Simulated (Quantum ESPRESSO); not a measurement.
## TiS: equation of state with PBEsol

Crystal: TiS.

```
Ti S
1.0
     3.26717    0.00000    0.00000
    -1.63359    2.82945    0.00000
     0.00000    0.00000    3.21706
Ti S
1 1
Direct
  0.66667 0.33333 0.00000
  0.00000 0.00000 0.50000
```

The cell comes from a database or a generator and needn't be the stable form of this composition.

```yaml
Program: Quantum ESPRESSO 7.5
Task: equation of state
Functional: PBEsol
Potentials_or_basis: GBRV 1.5 PBEsol
Cutoff: 612 eV
Density_cutoff: 4898 eV
k_mesh: 9 × 9 × 8
Occupations: fermi-dirac, width 0.05 eV
Spin: no spin polarisation
```

```
Equilibrium volume                        : 14.32 Å³/atom
Bulk modulus at fixed shape and positions : 159 GPa
Pressure derivative of the bulk modulus   : 4.4
```

Energy against volume, from the lowest point:
| volume (Å³/atom) | energy (meV/atom) |
| --- | --- |
| 13.978 | 4.08 |
| 14.275 | 0.00 |
| 14.572 | 2.16 |
| 14.870 | 9.89 |
| 15.167 | 22.61 |
| 15.465 | 39.79 |
| 15.762 | 60.94 |

All runs of the series together: 65 s on 2 threads of Arm Neoverse V1 (shared host).

Caveat: the cell was scaled at fixed shape and fractional positions, which overstates the stiffness of a crystal with free parameters, most of all of layers and chains.
